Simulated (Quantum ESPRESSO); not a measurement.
KNbO3:

```
CELL_PARAMETERS angstrom
4.02918 0.00000 0.00000
0.00000 4.02918 0.00000
0.00000 0.00000 4.02918
ATOMIC_POSITIONS crystal
Nb 0.50000 0.50000 0.50000
K 0.00000 0.00000 0.00000
O 0.50000 0.50000 0.00000
O 0.50000 0.00000 0.50000
O 0.00000 0.50000 0.50000
```

Measurements of this composition are mostly on another form, of space group No. 38.

| Property | Result |
| --- | --- |
| Program | Quantum ESPRESSO 7.5 |
| Task | phonons |
| Functional | PBE |
| Potentials or basis | unnamed-code NC SR PBE |
| Cutoff | 1238 eV |
| Density cutoff | 4952 eV |
| k mesh | 2 × 2 × 2, shifted |
| Occupations | fermi-dirac, width 0.05 eV |
| Spin | no spin polarisation |
| Mixing beta | 0.5 |
| Most SCF iterations | 120 |
| SCF threshold | 1e-09 Ry |

The first run showed a gap, so the response started from a second, tighter run with fixed occupations.

Question: Where do the zone-centre optical modes lie?

Answer: T1u at 173 cm⁻¹ (IR); T1u at 261 cm⁻¹ (IR); T2u at 378 cm⁻¹ (silent); T1u at 514 cm⁻¹ (IR). Polar modes are given without the macroscopic field (transverse values).

Optical modes at Γ, degenerate ones joined, polar ones without the macroscopic field:
```
cm⁻¹  components  symmetry  active in
 173           3       T1u         IR
 261           3       T1u         IR
 378           3       T2u     silent
 514           3       T1u         IR
```

Caveat: the k mesh is coarse (spacing up to 0.78 Å⁻¹), so the values aren't converged.

Run time: the PBE phonon run behind this took 1.7 min (wall time) on one thread of Intel Xeon 6975P-C (Granite Rapids). The host was shared, so the time is rough.
